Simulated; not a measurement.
# PbO (Litharge) (P4/nmm): further runs

The runs below take PbO (Litharge) through single point, equation of state, with LDA.

Program: an electronic-structure code. These are calculated values, not measurements. Logs are shortened: lines on timing, memory, paths and dates and some standing lists are left out, and cuts for length are marked.

## (1) Starting point

Symmetry: P4/nmm, No. 129, tetragonal system. Conventional cell: a = 3.990 Å, b = 3.990 Å, c = 5.010 Å, α = 90.00°, β = 90.00°, γ = 90.00°. Pb (site symmetry 4mm) is surrounded by 4 O at 2.33 Å. O (site symmetry -4m2) has 4 Pb at 2.33 Å as nearest neighbours.

## (2) Single point, LDA, 18.74 Å³/atom (volume scaled by 0.94)

The input, input.yaml:

```yaml
crystal:
  lattice:
    - [3.9085485738, 0.0, 0.0]
    - [0.0, 3.9085485738, 0.0]
    - [0.0, 0.0, 4.9077264047]
  atoms:
    - { symbol: Pb, position: [0.5, 0.0, 0.76] }
    - { symbol: Pb, position: [0.0, 0.5, 0.24] }
    - { symbol: O, position: [0.5, 0.5, 0.0] }
    - { symbol: O, position: [0.0, 0.0, 0.0] }
kpoints:
  mp_grid: { grid: [7, 7, 6] }
scf:
  occupations: { method: fermi_dirac, width: 0.05 }
hamiltonian:
  xc: lda
  pseudopotentials: { kind: all_electron, lapw: { basis_error: 0.002 } }
output:
  forces: true
  stress: true
  eigenvalues: true
```

Potentials or basis: all-electron LAPW, scalar-relativistic.

Command:

```bash
> dft run input.yaml --threads 2 --pin off --max-ram 6144MiB --backend cpu --events-out ev --progress --plain --runs-dir out
```

The program printed:

```text
Warning: RAYON_NUM_THREADS=2 ignored (pool sized by the plan → 2); use --threads N
LAPW: plane waves up to 8.982 Å⁻¹, error target 2.0e-3 eV per atom; small_component_spin mean_spin; O in spheres of 1.001 Å, 8 of its electrons in bands, Dirac shells []; Pb in spheres of 1.280 Å, 46 of its electrons in bands, Dirac shells [] (how accurate: hamiltonian.pseudopotentials.lapw.basis_error, Limitations)
Engine: dft, x86_64-unknown-linux-gnu
Pseudopotentials: kind: all_electron
Pseudopotential: Pb, LAPW, valence charge 46, lapw/all_electron/scalar/gaussian/Pb, Koelling and Harmon's equation, gaussian nucleus
Pseudopotential: O, LAPW, valence charge 8, lapw/all_electron/scalar/gaussian/O, Koelling and Harmon's equation, gaussian nucleus
Functional definition: SPW92
  exchange = slater_x
  correlation = pw_c
Crystal: 4 atoms, lattice volume = 74.974 Å³
Basis set: ecut = 307.37737428447775 eV, 911 PW (Γ), exchange–correlation at level 2
Bands: 65, of which v1, the nominal top of the filled ones, is band 54 counted from 1 (53 counted from 0)
Symmetry: 16 space group operations
Space group: P4/nmm (ITA 129), of the structure as read, at distance tolerance 4.2e-5 Å
k-points: 40 of 294
Non-local potential: Pb, projectors of the file, none
Non-local potential: O, projectors of the file, none
Initial density: superposition of atomic densities (chi_scale 0.1, normalization cell, long waves kept (reshape's long-wave potential 0.17 eV rms))
Initial wavefunctions: plane waves of lowest kinetic energy (no species holds an atomic orbital)
Functional: x = slater, c = lda
iter 1 solved again at ethr=8.46e-3 eV; its pass at ethr=1.00e-1 eV (dr2=9.14e0 eV) is discarded
SCF iter   1: F=—  HF=-1139601.690836 eV  |F-HF|=—  |Δ(HF+E_count)|=         —  Δρ=8.68e-2  dr2=9.14e0  ethr=8.46e-3  ⟨swp⟩=2.0  Hψ=15668  notcnv=0
preconditioner: auto → Resta (q_TF=auto, 2.899 Å⁻¹)  ε∞=2.8  [insulator: Δε(μ)=2.920 eV  Ē_g=19.979 eV  σ=0.050 eV  W_gap=1.00  n_scr=28 (ndim 8)  ℏωp=27.1 eV  f_vac=0.228  D(μ)=0.00/eV (n_scr^D=0)  ε∞_Penn≈2.8]
iter 2 solved again at ethr=6.96e-4 eV; its pass at ethr=8.46e-3 eV (dr2=7.52e-1 eV) is discarded
SCF iter   2: F=—  HF=-1139598.542189 eV  |F-HF|=—  |Δ(HF+E_count)|=    3.15e0  Δρ=2.81e-2  dr2=7.52e-1  ethr=6.96e-4  ⟨swp⟩=2.0  Hψ=12709  notcnv=0
SCF iter   3: F=—  HF=-1139597.516076 eV  |F-HF|=—  |Δ(HF+E_count)|=    1.03e0  Δρ=2.15e-2  dr2=5.53e-1  ethr=6.96e-4  ⟨swp⟩=3.0  Hψ=7846  notcnv=0
SCF iter   4: F=—  HF=-1139597.426146 eV  |F-HF|=—  |Δ(HF+E_count)|=         —  Δρ=1.02e-2  dr2=1.60e-1  ethr=5.12e-4  ⟨swp⟩=3.0  Hψ=7563  notcnv=0
the basis was enlarged: its passes take 277.2 KiB over the memory plan, 2 of 2 planned eigensolver slots
SCF iter   5: F=—  HF=-1139597.387705 eV  |F-HF|=—  |Δ(HF+E_count)|=   3.84e-2  Δρ=5.84e-3  dr2=4.75e-2  ethr=1.48e-4  ⟨swp⟩=2.0  Hψ=7621  notcnv=0
SCF iter   6: F=—  HF=-1139597.369341 eV  |F-HF|=—  |Δ(HF+E_count)|=   1.84e-2  Δρ=5.49e-4  dr2=3.63e-4  ethr=4.40e-5  ⟨swp⟩=2.1  Hψ=7738  notcnv=0
SCF iter   7: F=—  HF=-1139597.368950 eV  |F-HF|=—  |Δ(HF+E_count)|=   3.91e-4  Δρ=3.14e-4  dr2=1.19e-4  ethr=3.37e-7  ⟨swp⟩=3.0  Hψ=7615  notcnv=0
SCF iter   8: F=—  HF=-1139597.368919 eV  |F-HF|=—  |Δ(HF+E_count)|=   3.08e-5  Δρ=5.84e-5  dr2=3.91e-6  ethr=1.11e-7  ⟨swp⟩=2.1  Hψ=7443  notcnv=0
SCF iter   9: F=—  HF=-1139597.368920 eV  |F-HF|=—  |Δ(HF+E_count)|=   8.43e-7  Δρ=2.31e-5  dr2=8.37e-7  ethr=3.62e-9  ⟨swp⟩=2.6  Hψ=7471  notcnv=0
SCF iter  10: F=-1139597.368920 eV  HF=-1139597.368920 eV  |F-HF|=4.40e-8  |Δ(HF+E_count)|=   4.42e-9  Δρ=5.24e-6  dr2=4.77e-8  ethr=7.75e-10  ⟨swp⟩=2.4  Hψ=7461  notcnv=0
SCF 1 converged in 10 iterations: F = -1139597.368920 eV  dr2 = 4.77e-8
SCF converged after 10 iterations
Free energy (F): -1139597.368920 eV
Harris-Foulkes:  -1139597.368920 eV  (|F-HF|=4.40e-8)
Internal energy: -1139597.368920 eV  (E = F + TS)
E sigma→0 (E₀):  -1139597.368920 eV
Entropy (-TS):   -0.000000 eV (-0.000 meV/atom)
Fermi energy:    13.515772 eV
--- Per-component energies (eV) ---
  E_band       = -14072.331178
  E_kinetic    = 1312923.499687
  E_xc         = -20989.571680
  E_electrostatic = -2431531.296927  (all electrons and nuclei)
  E_smearing   = -0.000000  (= −TS)
  E_closure    = 0.000000  (closes the sum)
  E_atoms      = -1139572.945837  (free atoms, spherical and without spin; not in F)
  Σ components = -1139597.368920   (vs F -1139597.368920, Δ=0.00e0)
  Basis errors (estimates in eV, not in F): energy 8.6e-4 per atom: plane waves 7.9e-4 (4.7e-4 summed), levels above the bands 1.3e-112, relativity 1.8e-8, radial functions 7.0e-5, core shells 8.1e-8; eigenvalues (radial functions only) 5.4e-5; not estimated: angular momenta, meshes, grids; target (lapw.basis_error) 2.0e-3; muffin-tin radii O 1.001 Å, Pb 1.280 Å
--- Forces (eV/Å), atoms counted from 1 ---
  atom   1  Pb     0.00000000     0.00000000    -0.23921724
  atom   2  Pb     0.00000000     0.00000000     0.23921724
  atom   3  O      0.00000000     0.00000000    -0.00000000
  atom   4  O     -0.00000000     0.00000000     0.00000000
  max |Σ_I F_I| component: 5.56e-19 eV/Å
--- Stress (GPa, compression-positive) ---
        2.113099       0.000000      -0.000000
        0.000000       2.113099      -0.000000
       -0.000000      -0.000000       1.333346
  P = ⅓ Tr σ = 1.8532 GPa (18.532 kbar)
--- Band table (eV; the first three rows and the last of 40) ---
  k-point 0: bands = ["-488.3878", "-488.3878", "-382.8854", "-382.8854", "-382.8772", "-382.8772", "-382.8723", "-382.8723", "-382.8723", "-382.8723", "-382.8704", "-382.8704", "-125.7014", "-125.7014", "-114.8148", "-114.8148", "-114.8148", "-114.8148", "-114.8101", "-114.8101", "-114.8043", "-114.8043", "-114.8036", "-114.8036", "-114.8036", "-114.8036", "-114.8031", "-114.8031", "-67.4158", "-67.4146", "-67.4137", "-67.4137", "-67.4130", "-67.4130", "-5.7828", "-5.1180", "-3.1865", "-3.1865", "-3.1016", "-3.0992", "-2.9838", "-2.8985", "-2.8985", "-2.8880", "-2.8606", "-1.3425", "5.3769", "5.9759", "8.2026", "8.2026", "10.9417", "10.9826", "10.9826", "12.8550", "15.3603", "18.3860", "18.4997", "18.4997", "19.5286", "19.5286", "20.3270", "20.8292", "23.2422", "26.7315", "27.9452"]
  k-point 1: bands = ["-488.3878", "-488.3878", "-382.8854", "-382.8854", "-382.8772", "-382.8772", "-382.8723", "-382.8723", "-382.8723", "-382.8723", "-382.8704", "-382.8704", "-125.7014", "-125.7014", "-114.8148", "-114.8148", "-114.8148", "-114.8148", "-114.8101", "-114.8101", "-114.8043", "-114.8043", "-114.8036", "-114.8036", "-114.8036", "-114.8036", "-114.8031", "-114.8031", "-67.4158", "-67.4147", "-67.4137", "-67.4137", "-67.4131", "-67.4131", "-5.7741", "-5.1126", "-3.1730", "-3.1730", "-3.1129", "-3.0846", "-2.9765", "-2.9154", "-2.9154", "-2.8935", "-2.8680", "-1.3376", "4.6386", "6.9195", "8.2491", "8.2491", "10.9314", "10.9758", "10.9758", "12.6968", "15.0741", "17.7549", "17.7549", "18.2503", "20.2299", "20.3946", "20.3946", "20.9938", "24.5249", "26.7475", "27.7603"]
  k-point 2: bands = ["-488.3878", "-488.3878", "-382.8854", "-382.8854", "-382.8772", "-382.8772", "-382.8723", "-382.8723", "-382.8723", "-382.8723", "-382.8704", "-382.8704", "-125.7014", "-125.7014", "-114.8148", "-114.8148", "-114.8148", "-114.8148", "-114.8101", "-114.8101", "-114.8043", "-114.8043", "-114.8036", "-114.8036", "-114.8036", "-114.8036", "-114.8031", "-114.8031", "-67.4156", "-67.4149", "-67.4136", "-67.4136", "-67.4132", "-67.4132", "-5.7565", "-5.1015", "-3.1389", "-3.1389", "-3.1357", "-3.0509", "-2.9576", "-2.9563", "-2.9563", "-2.9085", "-2.8871", "-1.3279", "3.9955", "8.0947", "8.3458", "8.3458", "10.9112", "10.9600", "10.9600", "12.1545", "14.7880", "16.9956", "16.9956", "17.5051", "21.1163", "21.3663", "21.4183", "21.4183", "26.2853", "26.7820", "27.3287"]
  k-point 39: bands = ["-488.3878", "-488.3878", "-382.8854", "-382.8854", "-382.8772", "-382.8772", "-382.8723", "-382.8723", "-382.8723", "-382.8723", "-382.8704", "-382.8704", "-125.7014", "-125.7014", "-114.8148", "-114.8148", "-114.8148", "-114.8148", "-114.8101", "-114.8101", "-114.8043", "-114.8043", "-114.8036", "-114.8036", "-114.8036", "-114.8036", "-114.8031", "-114.8031", "-67.4152", "-67.4152", "-67.4138", "-67.4138", "-67.4134", "-67.4134", "-5.3394", "-5.3090", "-3.0526", "-3.0203", "-2.9902", "-2.9684", "-2.9571", "-2.9532", "-2.9141", "-2.9129", "-1.9699", "-1.8646", "4.3116", "4.4832", "8.2558", "8.6272", "10.5017", "10.7165", "11.4127", "11.6124", "16.2466", "16.3816", "17.0322", "17.9491", "18.6188", "19.4188", "24.0305", "24.1014", "26.9441", "27.3551", "27.5666"]
```

It took 49 s on 2 threads of AMD EPYC 7R43 (Zen 3), shared host; peak memory 0.6 GiB.

What came out:

```
Free energy            : -1139597.3689 eV
Pressure               : 1.9 GPa
Largest force          : 0.239 eV/Å
Band gap on the k mesh : 1.29 eV, indirect (least direct gap 2.38 eV)
```

Caveat: spin-orbit coupling is left out, which as a rule narrows the gap of such compounds by several tenths of an eV; an odd mesh through Γ misses points on the zone boundary, where band edges often lie.

## (3) Single point, LDA, 19.14 Å³/atom (volume scaled by 0.96)

input.yaml, as its differences from that of step 2:

```diff
@@ -2,5 +2,5 @@
   lattice:
-    - [3.9085485738, 0.0, 0.0]
-    - [0.0, 3.9085485738, 0.0]
-    - [0.0, 0.0, 4.9077264047]
+    - [3.9360744706, 0.0, 0.0]
+    - [0.0, 3.9360744706, 0.0]
+    - [0.0, 0.0, 4.942288997]
   atoms:
```

Potentials or basis: all-electron LAPW, scalar-relativistic.

Command:

```bash
> dft run input.yaml --threads 2 --pin off --max-ram 6144MiB --backend cpu --events-out ev --progress --plain --runs-dir out
```

Run time: 49 s. Hardware: 2 threads of AMD EPYC 7R43 (Zen 3), shared host; peak memory 0.57 GiB.

It converged, with:

```
Free energy            : -1139597.3770 eV
Pressure               : -0.2 GPa
Largest force          : 0.063 eV/Å
Band gap on the k mesh : 1.32 eV, indirect (least direct gap 2.35 eV)
```

Caveat: spin-orbit coupling is left out, which as a rule narrows the gap of such compounds by several tenths of an eV; an odd mesh through Γ misses points on the zone boundary, where band edges often lie.

## (4) Single point, LDA, 19.54 Å³/atom (volume scaled by 0.98)

input.yaml, as its differences from that of step 3:

```diff
@@ -2,5 +2,5 @@
   lattice:
-    - [3.9360744706, 0.0, 0.0]
-    - [0.0, 3.9360744706, 0.0]
-    - [0.0, 0.0, 4.942288997]
+    - [3.9632206696, 0.0, 0.0]
+    - [0.0, 3.9632206696, 0.0]
+    - [0.0, 0.0, 4.9763748258]
   atoms:
```

Command:

```bash
> dft run input.yaml --threads 2 --pin off --max-ram 6144MiB --backend cpu --events-out ev --progress --plain --runs-dir out
```

Wall time 54 s (2 threads of AMD EPYC 7R43 (Zen 3), shared host); peak memory 0.59 GiB.

Results (log left out):

```
Free energy            : -1139597.3661 eV
Pressure               : -2.0 GPa
Largest force          : 0.341 eV/Å
Band gap on the k mesh : 1.36 eV, indirect (least direct gap 2.32 eV)
```

Caveat: spin-orbit coupling is left out, which as a rule narrows the gap of such compounds by several tenths of an eV; an odd mesh through Γ misses points on the zone boundary, where band edges often lie.

## (5) Single point, LDA, 19.94 Å³/atom

input.yaml, as its differences from that of step 4:

```diff
@@ -2,5 +2,5 @@
   lattice:
-    - [3.9632206696, 0.0, 0.0]
-    - [0.0, 3.9632206696, 0.0]
-    - [0.0, 0.0, 4.9763748258]
+    - [3.99, 0.0, 0.0]
+    - [0.0, 3.99, 0.0]
+    - [0.0, 0.0, 5.01]
   atoms:
```

Command:

```bash
> dft run input.yaml --threads 2 --pin off --max-ram 6144MiB --backend cpu --events-out ev --progress --plain --runs-dir out
```

Wall time 50 s (2 threads of AMD EPYC 7R43 (Zen 3), shared host); peak memory 0.6 GiB.

The run converged. Its results:

```yaml
Free_energy: -1139597.3383 eV
Pressure: -3.6 GPa
Largest_force: 0.599 eV/Å
Band_gap_on_the_k_mesh: 1.38 eV, indirect (least direct gap 2.29 eV)
```

Caveat: spin-orbit coupling is left out, which as a rule narrows the gap of such compounds by several tenths of an eV; an odd mesh through Γ misses points on the zone boundary, where band edges often lie.

## (6) Single point, LDA, 20.34 Å³/atom (volume scaled by 1.02)

input.yaml, as its differences from that of step 5:

```diff
@@ -2,5 +2,5 @@
   lattice:
-    - [3.99, 0.0, 0.0]
-    - [0.0, 3.99, 0.0]
-    - [0.0, 0.0, 5.01]
+    - [4.0164246111, 0.0, 0.0]
+    - [0.0, 4.0164246111, 0.0]
+    - [0.0, 0.0, 5.0431797749]
   atoms:
```

Potentials or basis: all-electron LAPW, scalar-relativistic.

Command:

```bash
> dft run input.yaml --threads 2 --pin off --max-ram 6144MiB --backend cpu --events-out ev --progress --plain --runs-dir out
```

Wall time 57 s (2 threads of AMD EPYC 7R43 (Zen 3), shared host); peak memory 0.61 GiB.

Results (log left out):

```yaml
Free_energy: -1139597.2953 eV
Pressure: -5.0 GPa
Largest_force: 0.838 eV/Å
Band_gap_on_the_k_mesh: 1.41 eV, indirect (least direct gap 2.26 eV)
```

Caveat: spin-orbit coupling is left out, which as a rule narrows the gap of such compounds by several tenths of an eV; an odd mesh through Γ misses points on the zone boundary, where band edges often lie.

## (7) Single point, LDA, 20.74 Å³/atom (volume scaled by 1.04)

input.yaml, as its differences from that of step 6:

```diff
@@ -2,5 +2,5 @@
   lattice:
-    - [4.0164246111, 0.0, 0.0]
-    - [0.0, 4.0164246111, 0.0]
-    - [0.0, 0.0, 5.0431797749]
+    - [4.0425060212, 0.0, 0.0]
+    - [0.0, 4.0425060212, 0.0]
+    - [0.0, 0.0, 5.0759286131]
   atoms:
```

Command:

```bash
> dft run input.yaml --threads 2 --pin off --max-ram 6144MiB --backend cpu --events-out ev --progress --plain --runs-dir out
```

It took 52 s on 2 threads of AMD EPYC 7R43 (Zen 3), shared host; peak memory 0.59 GiB.

It converged, with:

- Free energy: -1139597.2389 eV
- Pressure: -6.3 GPa
- Largest force: 1.058 eV/Å
- Band gap on the k mesh: 1.43 eV, indirect (least direct gap 2.21 eV)

Caveat: spin-orbit coupling is left out, which as a rule narrows the gap of such compounds by several tenths of an eV; an odd mesh through Γ misses points on the zone boundary, where band edges often lie; forces of over 1 eV/Å show positions far from the minimum, so gaps and moduli don't describe the material at rest.

## (8) Single point, LDA, 21.14 Å³/atom (volume scaled by 1.06)

input.yaml, as its differences from that of step 7:

```diff
@@ -2,5 +2,5 @@
   lattice:
-    - [4.0425060212, 0.0, 0.0]
-    - [0.0, 4.0425060212, 0.0]
-    - [0.0, 0.0, 5.0759286131]
+    - [4.0682551615, 0.0, 0.0]
+    - [0.0, 4.0682551615, 0.0]
+    - [0.0, 0.0, 5.1082602403]
   atoms:
```

Command:

```bash
> dft run input.yaml --threads 2 --pin off --max-ram 6144MiB --backend cpu --events-out ev --progress --plain --runs-dir out
```

It took 55 s on 2 threads of AMD EPYC 7R43 (Zen 3), shared host; peak memory 0.58 GiB.

Results (log left out):

```
Free energy            : -1139597.1705 eV
Pressure               : -7.4 GPa
Largest force          : 1.263 eV/Å
Band gap on the k mesh : 1.45 eV, indirect (least direct gap 2.15 eV)
```

Caveat: spin-orbit coupling is left out, which as a rule narrows the gap of such compounds by several tenths of an eV; an odd mesh through Γ misses points on the zone boundary, where band edges often lie; forces of over 1 eV/Å show positions far from the minimum, so gaps and moduli don't describe the material at rest.

## (9) Equation of state, LDA

Potentials or basis: all-electron LAPW, scalar-relativistic.

No new run: the results of the series are fitted here.

What came out:

- Equilibrium volume: 19.11 Å³/atom
- Bulk modulus at fixed shape and positions: 92 GPa
- Pressure derivative of the bulk modulus: 4.6

Energy against volume, from the lowest point:
```tsv
volume (Å³/atom)	energy (meV/atom)
18.744	2.03
19.142	0.00
19.541	2.73
19.940	9.69
20.339	20.44
20.738	34.54
21.136	51.64
```

Caveat: the cell was scaled at fixed shape and fractional positions, which overstates the stiffness of a crystal with free parameters, most of all of layers and chains. The run has no spin-orbit coupling, so splittings on Pb are missing.
